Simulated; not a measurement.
# Cu3Au: strain energy, fitted

Cu3Au, Pm-3m, a = 3.713 Å. The structure is a Materials Project entry; whether it is the stable form wasn't checked. The program: PBEsol, PAW, 420 eV, Γ-centred 14×14×14 mesh on 4 atoms, Gaussian smearing 0.10 eV; no spin polarisation. Series: uniaxial strain along c, with a, b and atoms relaxed; x is the strain in per cent. y is the free energy over the unstrained cell, V0 = 12.796 Å³/atom.

```
x (%) y (meV/atom)
 -3.0          3.10
 -2.0             ?
 -1.0          0.39
  0.0          0.00
  1.0          0.38
  2.0          1.53
  3.0          3.45
```

Fit y = c2 x² + c3 x³ to the other rows, turn c2 into a modulus, and predict the missing energy.

Least squares on the rows shown. y = 0.3646 x² + 0.006570 x³. In eV per unit strain² c2 is 3.646; this is Young's modulus along the axis (E = ½ Y V0 ε²): 2 × 3.646 × 160.2 / (12.796) = 91 GPa. At x = -2.0 the fit asked for gives 1.41 meV/atom. The run gave 1.44 meV/atom, so the fit is 0.03 meV/atom too low, within twice the rms miss on the fitted rows (0.02 meV/atom).

Spin–orbit coupling is left out, which can shift energies with elements as heavy as these.

Cost: 7 runs of about 14 core-minutes in all, on Intel Xeon Platinum 8488C (Sapphire Rapids) (shared hosts).